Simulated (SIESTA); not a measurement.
Runs of SIESTA 5.4.2 on SiO2. Symmetry: P4_2/mnm, No. 136, tetragonal system. Conventional cell: a = 4.233 Å, b = 4.233 Å, c = 2.693 Å, α = 90.00°, β = 90.00°, γ = 90.00°. Si (site symmetry mmm) is surrounded by 6 O at 1.78 to 1.84 Å. O (site symmetry m2m) has 3 Si at 1.78 to 1.84 Å as nearest neighbours. The cell comes from a database or a generator and needn't be the stable form of this composition.

```tsv
task	level	potentials or basis	k mesh	mesh quality	gap on the mesh (eV)	pressure (GPa)	V0 of scaled cells (Å³/atom)	B0 (GPa)	largest force (eV/Å)
band structure	vdW-DF-cx	PseudoDojo 0.4 standard (PBE files), DZP (energy shift 0.003 Ry)	6 × 6 × 10	not flagged	4.98	(d)	-	-	0.08
band structure	PBE	PseudoDojo 0.4 standard (PBE files), DZP (energy shift 0.003 Ry)	6 × 6 × 10	not flagged	4.94	2.4	-	-	0.04
equation of state	PBE	PseudoDojo 0.4 standard (PBE files), DZP (energy shift 0.003 Ry)	6 × 6 × 10	not flagged	-	-	8.11	292	-
band structure	LDA	PseudoDojo 0.4 standard (LDA files), DZP (energy shift 0.003 Ry)	6 × 6 × 10	not flagged	4.95	-12.4	-	-	(b)
band structure	BLYP	PseudoDojo 0.4 standard (PBE files), DZP (energy shift 0.003 Ry)	6 × 6 × 10	not flagged	5.17	9.8	-	-	(a)
equation of state	LDA	PseudoDojo 0.4 standard (LDA files), DZP (energy shift 0.003 Ry)	4 × 4 × 8	coarse	-	-	7.71	325	-
equation of state	PBEsol	PseudoDojo 0.4 standard (PBEsol files), DZP (energy shift 0.003 Ry)	6 × 6 × 10	not flagged	-	-	7.93	307	-
band structure	AM05	PseudoDojo 0.4 standard (PBEsol files), DZP (energy shift 0.003 Ry)	6 × 6 × 10	not flagged	4.89	-4.4	-	-	0.02
band structure	PBEsol	PseudoDojo 0.4 standard (PBEsol files), DZP (energy shift 0.003 Ry)	6 × 6 × 10	not flagged	(c)	-4.3	-	-	-
equation of state	PBEsol	PseudoDojo 0.4 standard (PBEsol files), DZP (energy shift 0.003 Ry)	4 × 4 × 8	coarse	-	-	7.93	307	-
```

Alike in all rows: no spin polarisation; cell as given; smearing fermi-dirac 0.05 eV; grid cutoff 800 Ry; energy shift 0.003 Ry.

Q: Estimate the missing entries.

A: (a) 0.06; (b) 0.11; (c) 4.90; (d) -1.1.

Caveats: some runs use coarse meshes; the basis of atomic orbitals isn't converged, which shifts pressures, moduli and gaps; the cell was scaled at fixed shape and fractional positions, which overstates the stiffness of a crystal with free parameters, most of all of layers and chains (some runs); the potentials were made for another functional, which shifts forces and pressure (some runs).

A k mesh can miss the band edges.

Not every run made on this cell is shown here.

Run times: 10 timed runs behind this (inputs of 6 atoms) needed 2.4 to 39 min of wall time each (median 4.9 min), on one thread of various AMD EPYC, Arm Neoverse and Intel Xeon processors. Of these: PBEsol band structure, 2.4 min; LDA band structure, 2.5 min; BLYP band structure, 3.6 min; vdW-DF-cx band structure, 5.5 min; PBE equation of state, 15 min; LDA equation of state, 35 min. The times give a sense of scale, and aren't a controlled comparison. The hosts were shared with other jobs.
